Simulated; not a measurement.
## CdTe (Cmc2_1), zone-centre modes

Theory: DFT PBE, scalar-relativistic, plane waves, PAW. Cutoff 420 eV, Γ-centred 8×8×4 k-points, Gaussian smearing of 0.05 eV. No spin polarisation.

Reference structure (relaxed at this level; this wurtzite form isn't the usual structure):

```
Cd Te
1.0
     2.33826   -4.04665    0.00000
     2.33826    4.04665    0.00000
     0.00000    0.00000    7.66661
Cd Te
2 2
Direct
  0.83371 0.16629 0.00024
  0.16629 0.83371 0.50024
  0.16710 0.83290 0.87476
  0.83290 0.16710 0.37476
```

Harmonic modes by finite displacements of 0.02 Å, without the LO–TO term.

(1) At this geometry, is the structure stable against these modes?

(2) List the wavenumbers in cm⁻¹.

Answers

(1) Yes: no mode is imaginary beyond 10 cm⁻¹, and only the three translations lie near zero.

(2) 0, 0, 0, 28, 28, 102, 129, 130, 130, 132, 132, 134.

Cost: 1 run of about 5.9 core-minutes, on Intel Xeon Processor @ 2.70GHz (shared hosts).